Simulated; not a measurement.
A sound run on MnSb (P63/mmc), volume scaled by 0.8, no spin polarisation (DFT, PBEsol, PAW with the program's default frozen-core files, scalar-relativistic):

```yaml
crystal:
  lattice:
    - [3.8525187319, 0.0, 0.0]
    - [-1.926259366, 3.3363790904, 0.0]
    - [0.0, 0.0, 5.3656766917]
  atoms:
    - { symbol: Mn, position: [0.0, 0.0, 0.0] }
    - { symbol: Mn, position: [0.0, 0.0, 0.5] }
    - { symbol: Sb, position: [0.3333333333, 0.6666666667, 0.25] }
    - { symbol: Sb, position: [0.6666666667, 0.3333333333, 0.75] }
kpoints:
  mp_grid: { grid: [9, 9, 6] }
scf:
  occupations: { method: fermi_dirac, width: 0.1 }
  lower_state_search: "off"
hamiltonian:
  xc: pbesol
  pseudopotentials: { kind: paw }
output:
  forces: true
  stress: true
  eigenvalues: true
  write_density: true
  write_potential: true
  elf: true
  volumetric_format: npy
```

It converged in 7 iterations. The run has no spin polarisation. Pressure -1.85 GPa.

The input is then changed, output keys apart:

```diff
+basis:
+  xc_grid: 3
```

Problem. How does the run end?

Solution. Self-consistency was reached. Free energy -20552.9408 eV against -20552.9408 eV, cell moment 0.00 μB, pressure -1.85 GPa. The change did no harm here: the energy is that of the sound run to 1 meV per atom.
```
Engine: dft
Pseudopotentials: kind: paw
Pseudopotential: Mn, paw, valence charge 15, recommended cutoff 420 eV (normal), Mn.paw
Pseudopotential: Sb, paw, valence charge 15, recommended cutoff 420 eV (normal), Sb.paw
Functional definition: PBEsol
  exchange = pbesol_x
  correlation = pbesol_c
Crystal: 4 atoms, lattice volume = 68.968 Å³
Basis set: ecut = 420 eV, 1337 PW (Γ), exchange–correlation on 81×81×108 points (27 copies of the dense FFT grid, shifted against one another)
Bands: 36, of which v1, the nominal top of the filled ones, is band 30 counted from 1 (29 counted from 0)
Symmetry: 24 space group operations
Space group: P63/mmc (ITA 194), of the structure as read, at distance tolerance 4.1e-5 Å
k-points: 48 of 486
Non-local potential: Mn, projectors of the file, l = 0: 3, l = 1: 2, l = 2: 3, l = 3: 1
Non-local potential: Sb, projectors of the file, l = 0: 2, l = 1: 2, l = 2: 2, l = 3: 2
PAW form: soft (Blöchl's): semilocal exchange-correlation on the pseudo side does not see the compensation charge
[...]
  atom   1  Mn     0.00000000    -0.00000000    -0.00000000
  atom   2  Mn     0.00000000    -0.00000000     0.00000000
  atom   3  Sb    -0.00000000     0.00000000     0.00000000
  atom   4  Sb     0.00000000    -0.00000000    -0.00000000
  max |Σ_I F_I| component: 9.25e-18 eV/Å
--- Stress (GPa, compression-positive) ---
        1.607275       0.000000      -0.000000
        0.000000       1.607275      -0.000000
       -0.000000      -0.000000      -8.759311
  P = ⅓ Tr σ = -1.8483 GPa (-18.483 kbar)
--- Band table (eV; the first three rows and the last of 48) ---
  k-point 0: bands = ["-63.1842", "-63.1633", "-32.3545", "-32.1566", "-32.0355", "-32.0355", "-32.0141", "-32.0141", "-13.4982", "-13.4982", "-13.4616", "-13.4561", "-13.4421", "-13.4421", "-13.4341", "-13.4341", "-13.4275", "-13.4275", "2.6907", "6.7101", "9.2209", "12.0402", "12.0402", "13.1253", "13.9330", "13.9330", "14.5978", "14.5978", "15.5620", "15.5620", "16.7334", "16.7334", "17.2021",  …
  k-point 1: bands = ["-63.1828", "-63.1647", "-32.3414", "-32.1700", "-32.0340", "-32.0340", "-32.0156", "-32.0156", "-13.4951", "-13.4951", "-13.4612", "-13.4564", "-13.4487", "-13.4487", "-13.4307", "-13.4307", "-13.4273", "-13.4273", "2.8365", "6.0191", "10.0841", "12.1520", "12.1520", "13.2039", "14.0101", "14.0101", "14.2966", "14.2966", "15.2998", "15.2998", "16.9247", "17.2425", "17.2425", …
  k-point 2: bands = ["-63.1790", "-63.1685", "-32.3054", "-32.2065", "-32.0301", "-32.0301", "-32.0195", "-32.0195", "-13.4865", "-13.4865", "-13.4607", "-13.4607", "-13.4600", "-13.4573", "-13.4278", "-13.4278", "-13.4269", "-13.4269", "3.2698", "4.9279", "11.6142", "12.4795", "12.4795", "13.3124", "13.6489", "13.6489", "14.2292", "14.2292", "14.9273", "14.9273", "16.4226", "17.1900", "18.1196", …
  k-point 47: bands = ["-63.1735", "-63.1735", "-32.2556", "-32.2556", "-32.0287", "-32.0287", "-32.0274", "-32.0274", "-13.4856", "-13.4856", "-13.4744", "-13.4744", "-13.4348", "-13.4348", "-13.4211", "-13.4211", "-13.4197", "-13.4197", "5.9709", "5.9709", "10.0977", "10.0977", "10.9452", "10.9452", "13.3012", "13.3012", "14.6067", "14.6067", "14.6914", "14.6914", "15.6687", "15.6687", "15.7458" …
```

Of two timed runs behind this (inputs of 4 atoms), the shorter took 2.7 s of wall time and the longer 4.1 s, on 2 threads of Intel Xeon Platinum 8488C (Sapphire Rapids). Launch command: `dft run input.yaml --threads 2 --pin off --max-ram 6144MiB --backend cpu --events-out ev --progress --plain --runs-dir out`. The hosts were shared, and the program was a development build.
